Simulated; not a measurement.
The system is TaW.

```
W Ta
1.0
     1.61413   -2.30703    0.00000
     1.61413    2.30703    0.00000
     0.00000    0.00000    4.52140
W Ta
1 1
Direct
  0.50000 0.50000 0.50000
  0.00000 0.00000 0.00000
```

The cell comes from a database or a generator and needn't be the stable form of this composition.

Base run:

```yaml
Program: an electronic-structure code
Functional: PBEsol
Potentials_or_basis: all-electron LAPW, scalar-relativistic
Cutoff: 279 eV (chosen from the basis error)
Basis_error_allowed: 0.001 eV/atom
k_mesh: 10 × 10 × 6
Occupations: fermi-dirac, width 0.05 eV
Spin: no spin polarisation
```

Its results: pressure -5.0 GPa.

The run is repeated on the same cell with these changes: functional from PBEsol to LDA. What comes out?

Pressure -10.4 GPa.

LDA binds more tightly than PBEsol, so the same cell stands under less pressure.

Wall time of the runs with 2 atoms in the input: LDA band structure, 81 s; PBEsol band structure, 82 s. They ran on one thread of Arm Neoverse V2. The times give a sense of scale, and aren't a controlled comparison. The hosts were shared, and the program was a development build.
